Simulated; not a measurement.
**Where the states of MnNi lie**

```xyz
2
Lattice="2.9800 0.0000 0.0000 0.0000 2.9800 0.0000 0.0000 0.0000 2.9800" Properties=species:S:1:pos:R:3 pbc="T T T"
Mn    0.0000    0.0000    0.0000
Ni    1.4900    1.4900    1.4900
```

Conventional cell: a = 2.980 Å, b = 2.980 Å, c = 2.980 Å, α = 90.00°, β = 90.00°, γ = 90.00°. Mn (atom 1) is surrounded by 8 Ni at 2.58 Å. Ni (atom 2) is surrounded by 8 Mn at 2.58 Å.

The geometry is COD entry 1523523, unchecked; take it as a test cell.

The magnetic state is the one reached from the start moments; no search over orders was made, so it needn't be the ground state.

Computed with DFT, PBE, all-electron LAPW, scalar-relativistic.

The runs use a Γ-centred 12×12×12 k mesh, Fermi–Dirac smearing of 0.05 eV, basis error target 1 meV/atom, spin-polarised from start moments Mn1 4, Ni2 1.5 μB, ending with a cell moment of 4.50 μB.

States per eV and cell, averaged over 0.4 eV, from -8.2 to 6.4 eV, with energies (bin centres) from the Fermi level; empty bins are left out. The partial columns, the largest 4 alone, are projections on Löwdin-orthogonalised atomic shells (those that the program's projection atoms carry: the occupied ones and, for some elements, an empty d or f shell; other empty shells have no column), summed over atoms of an element and both spins. Weights on diffuse s and p shells depend on that basis and aren't pure angular character.

| E (eV) | spin-up | spin-down | Ni 3d | Mn 3d | Mn 4s | Ni 4s |
| --- | --- | --- | --- | --- | --- | --- |
| -8.1 | 0.04 | 0.00 | 0.00 | 0.00 | 0.02 | 0.02 |
| -7.7 | 0.07 | 0.04 | 0.00 | 0.00 | 0.06 | 0.05 |
| -7.3 | 0.09 | 0.07 | 0.00 | 0.00 | 0.08 | 0.07 |
| -6.9 | 0.11 | 0.09 | 0.00 | 0.00 | 0.10 | 0.09 |
| -6.5 | 0.14 | 0.11 | 0.00 | 0.01 | 0.12 | 0.11 |
| -6.1 | 0.17 | 0.13 | 0.01 | 0.01 | 0.14 | 0.14 |
| -5.7 | 0.21 | 0.15 | 0.02 | 0.03 | 0.16 | 0.16 |
| -5.3 | 0.30 | 0.18 | 0.04 | 0.06 | 0.18 | 0.20 |
| -4.9 | 0.63 | 0.23 | 0.13 | 0.23 | 0.19 | 0.30 |
| -4.5 | 0.96 | 0.29 | 0.31 | 0.43 | 0.21 | 0.29 |
| -4.1 | 1.87 | 0.32 | 0.77 | 0.93 | 0.21 | 0.25 |
| -3.7 | 1.19 | 0.43 | 0.63 | 0.67 | 0.14 | 0.15 |
| -3.3 | 2.94 | 0.88 | 1.72 | 1.69 | 0.22 | 0.11 |
| -2.9 | 3.28 | 1.25 | 2.45 | 1.61 | 0.19 | 0.15 |
| -2.5 | 2.10 | 1.44 | 2.14 | 1.09 | 0.07 | 0.10 |
| -2.1 | 1.31 | 2.71 | 2.97 | 0.85 | 0.02 | 0.04 |
| -1.7 | 4.87 | 3.75 | 5.89 | 2.47 | 0.05 | 0.05 |
| -1.3 | 3.30 | 2.41 | 3.09 | 2.23 | 0.12 | 0.08 |
| -0.9 | 2.26 | 0.40 | 1.05 | 1.36 | 0.06 | 0.06 |
| -0.5 | 0.70 | 0.13 | 0.35 | 0.34 | 0.03 | 0.05 |
| -0.1 | 0.32 | 0.85 | 0.68 | 0.27 | 0.05 | 0.09 |
| 0.3 | 0.37 | 1.40 | 0.71 | 0.69 | 0.12 | 0.10 |
| 0.7 | 0.35 | 1.99 | 0.56 | 1.38 | 0.10 | 0.08 |
| 1.1 | 0.33 | 2.18 | 0.39 | 1.77 | 0.08 | 0.08 |
| 1.5 | 0.31 | 1.67 | 0.19 | 1.51 | 0.07 | 0.06 |
| 1.9 | 0.28 | 1.60 | 0.19 | 1.42 | 0.07 | 0.06 |
| 2.3 | 0.26 | 2.00 | 0.25 | 1.73 | 0.07 | 0.06 |
| 2.7 | 0.24 | 0.42 | 0.05 | 0.35 | 0.05 | 0.05 |
| 3.1 | 0.21 | 0.52 | 0.04 | 0.37 | 0.09 | 0.05 |
| 3.5 | 0.19 | 0.58 | 0.03 | 0.35 | 0.11 | 0.06 |
| 3.9 | 0.17 | 0.43 | 0.03 | 0.20 | 0.08 | 0.05 |
| 4.3 | 0.13 | 0.34 | 0.02 | 0.13 | 0.06 | 0.04 |
| 4.7 | 0.09 | 0.28 | 0.01 | 0.08 | 0.04 | 0.04 |
| 5.1 | 0.08 | 0.23 | 0.01 | 0.06 | 0.03 | 0.04 |
| 5.5 | 0.29 | 0.18 | 0.02 | 0.05 | 0.07 | 0.13 |
| 5.9 | 0.45 | 0.12 | 0.02 | 0.04 | 0.12 | 0.14 |
| 6.3 | 0.46 | 0.09 | 0.02 | 0.03 | 0.10 | 0.10 |

(1) Which of the resolved shells contributes most within 0.3 eV of the Fermi level?

(2) Where is the centre of the filled Ni 3d states between -14 eV and the top of the filled states?

Results:

(1) Ni 3d, with 53 % of all states there; Mn 3d follows with 27 %.

(2) -2.17 eV from the Fermi level.

The run behind this (2 atoms in its input) took 67 s of wall time on one thread (processor not recorded). The program was a development build.
